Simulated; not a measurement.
## How much does the functional matter for the cell of TePt?

The starting cell is an entry of the Crystallography Open Database (1969):

```xyz
4
Lattice="1.9816 1.1441 6.6610 -1.9816 1.1441 6.6610 0.0000 -2.2881 6.6610" Properties=species:S:1:pos:R:3 pbc="T T T"
Te    0.0000    0.0000   11.9499
Te    0.0000    0.0000    8.0332
Pt    0.0000    0.0000   17.3920
Pt    0.0000    0.0000    2.5911
```

Atoms and cell were relaxed at zero pressure with plane-wave PAW DFT (one set of PAW datasets, made under PBE, for all functionals; 420 eV, r2SCAN 500 eV; 8×8×8 Γ-centred mesh, fermi-dirac occupations of width 0.100 eV; no spin polarisation, no spin-orbit coupling, no dispersion correction), keeping the symmetry (R-3m, No. 166).

**Question.** What cells and energies do LDA, PBEsol, PBE, r2SCAN give?

**Answer.** The relaxed conventional cells:

| functional | a (Å) | c (Å) | volume (Å³/atom) | formation energy (eV/atom) |
| --- | --- | --- | --- | --- |
| LDA | 3.933 | 19.678 | 21.96 | -0.346 |
| PBEsol | 3.962 | 19.819 | 22.46 | -0.338 |
| PBE | 4.015 | 20.569 | 23.93 | -0.334 |
| r2SCAN | 3.977 | 20.680 | 23.61 | -0.382 |
| the entry | 3.963 | 19.983 | 22.65 | – |

LDA gives the smallest volume and PBE the largest, 8.9 % more, the usual order, since LDA overbinds and PBE's gradient terms loosen the lattice. Against the entry's volume: LDA -3.0 %, PBEsol -0.9 %, PBE +5.6 %, r2SCAN +4.2 %. No verdict is drawn from this: the entry is old or was flagged in a check, so the entry may be off as well as the functionals. The axis c stretches most from LDA to PBE (4.5 %), the mark of a weakly bound direction, where the missing dispersion matters. The formation energies span 0.05 eV an atom, lowest under r2SCAN.

Caveats: each relaxation keeps the start's symmetry, so a distorted cell may lie lower; computed cells are at 0 K with fixed nuclei, while the entry holds thermal expansion, often some tenths of a per cent in volume and more in soft crystals; no spin-orbit coupling, which moves formation energies of heavy elements; without dispersion the spacing of weakly bound layers is ill defined; formation energies are at zero smearing against the elements' usual phases under the same functional, gases as free molecules, uncorrected.

Time and hardware: 5 timed runs behind this (inputs of 4 atoms) needed 28 to 72 s of wall time each (median 38 s), on 2 threads of Intel Xeon Platinum 8488C (Sapphire Rapids). Launch command: `dft run input.yaml --threads 2 --pin off --max-ram 5632MiB --backend cpu --events-out ev --progress --plain --runs-dir out`. The hosts were shared, and the program was a development build.
